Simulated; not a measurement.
## Convergence of Ni₃Sn with the plane-wave cutoff

These are results of DFT PBE, scalar-relativistic, plane waves, PAW, not measurements.

```xyz
8
Lattice="4.2290 0.0299 -0.0052 0.0373 5.3331 -0.0485 -0.0055 -0.0414 4.5540" Properties=species:S:1:pos:R:3 pbc="T T T"
Ni    2.1748    4.0027    3.7002
Ni    2.0796    1.2899    3.8056
Ni   -0.0089    3.9940    0.7146
Ni   -0.0439    1.2786    0.8217
Ni    0.0585    2.6197    3.1465
Ni    2.1303    0.0100    1.4059
Sn    2.2268    2.5965    1.4474
Sn   -0.0144    0.0097    3.0575
```

- Γ-centred k-mesh: 8×6×6
- occupation rule: Gaussian smearing, 0.1 eV
- spin treatment: unpolarised
- valence charge of the PAW sets: Ni 18, Sn 14

The atoms stay fixed while the plane-wave cutoff is varied. ΔE is the energy extrapolated to zero smearing, less that of the reference run (600 eV). The cell was strained and its atoms displaced at random, so that forces don't vanish. Pressure is positive in compression and holds a correction for the finite cutoff (Pulay stress).

Times are rough; the reference took 120 s on 2 threads of Intel(R) Xeon(R) Processor @ 2.70GHz, with other jobs on the host, peak memory 1.5 GiB.

**Question.** Tried: 200, 250, 300, 350, 420, 600 eV. From which plane-wave cutoff on does the energy per atom stay within 100, 10 and 1 meV of the reference?

**Answer.** 350 for 100 meV, 420 for 10 meV, none but the reference for 1 meV. The reference itself isn't shown to be converged. At 420 eV, where the energy is within 10 meV, force components already agree to within 0.001 eV/Å, where the largest force is 1.837 eV/Å.

| cutoff (eV) | ΔE (meV/atom) | P (GPa) | largest change of a force component (eV/Å) | plane waves at Γ | wall time (s) |
| --- | --- | --- | --- | --- | --- |
| 200 | 12662 | -8.41 | 0.874 | 659 | 31 |
| 250 | 1950 | 10.55 | 0.259 | 913 | 33 |
| 300 | 217 | 4.72 | 0.072 | 1223 | 37 |
| 350 | 15.8 | 3.70 | 0.008 | 1539 | 53 |
| 420 | 2.43 | 3.52 | 0.001 | 2023 | 62 |
| 600 | 0.00 | 3.46 | 0.000 | 3431 | 120 |

8 further runs of this set didn't finish or converge.